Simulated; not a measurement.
Structure relaxation of TiI4

Theory: DFT PBE, scalar-relativistic, plane waves, PAW. Cutoff 420 eV, Γ-centred k mesh, Gaussian smearing, no spin polarisation in the final step.

The start is a database structure of TiI4, space group C2/c (No. 15).

```xyz
10
Lattice="6.6090 -4.0375 0.0000 6.6090 4.0375 0.0000 -0.0778 0.0000 6.8586" Properties=species:S:1:pos:R:3 pbc="T T T"
Ti    6.5895   -1.2985    1.7146
Ti    6.5506    1.2985    5.1439
I     8.2434   -2.9740    2.7276
I     4.9357   -2.9740    0.7016
I     4.8968    2.9740    4.1309
I     8.2045    2.9740    6.1569
I     5.0620    0.9070    0.5184
I     8.1171    0.9070    2.9109
I     8.0782   -0.9070    6.3402
I     5.0231   -0.9070    3.9476
```

Steps on the 4×4×4 mesh (10 atoms). 7 of 14 steps are shown, and the free energy counts from the last. Trial steps that were taken back and renewals of the plane-wave basis can be among the rows.

```
step  ΔF (meV/atom) V (Å³/atom) P (GPa) largest force component (eV/Å)
   1           27.7        36.60     1.74                           0.222
   2            7.7        41.78     0.24                           0.149
   3            4.2        42.94    -0.19                           0.149
   5            2.2        43.86    -0.02                           0.042
   8            0.7        44.12     0.07                           0.002
   9            0.4        44.99     0.05                           0.006
  14            0.0        47.21     0.00                           0.007
```

A final relaxation ran on a 4×4×4 mesh. The relaxed crystal, C2/c (No. 15):

```
Ti I
1.0
     7.50759   -4.50700    0.00000
     7.50759    4.50700    0.00000
    -0.01297    0.00000    6.97562
Ti I
2 8
Direct
  0.64963 0.35037 0.25000
  0.35037 0.64963 0.75000
  0.95192 0.28026 0.38492
  0.71974 0.04808 0.11508
  0.04808 0.71974 0.61508
  0.28026 0.95192 0.88492
  0.30016 0.49692 0.07439
  0.50308 0.69984 0.42561
  0.69984 0.50308 0.92561
  0.49692 0.30016 0.57439
```

```json
{
  "Volume per atom": "47.2 Å³",
  "Density": "3.9 g/cm³",
  "Energy over the elements": "-0.740 eV/atom",
  "Gap on the 4×4×4 mesh": "1.22 eV"
}
```

The zero of energy is the elements' standard structures at the same level; no fitted shifts are applied.

The final run used a 4×4×4 mesh on its 10-atom cell and 0.02 eV smearing. No dispersion correction is applied, so the spacing between layers, chains or molecules is poorly fixed, and with it the volume and density. Spin–orbit coupling is left out.

Symmetry constrained the relaxation, so the result can be a saddle point.

Cost: 3 runs of about 63 core-minutes in all, on AMD EPYC 7R43 (Zen 3) (shared hosts).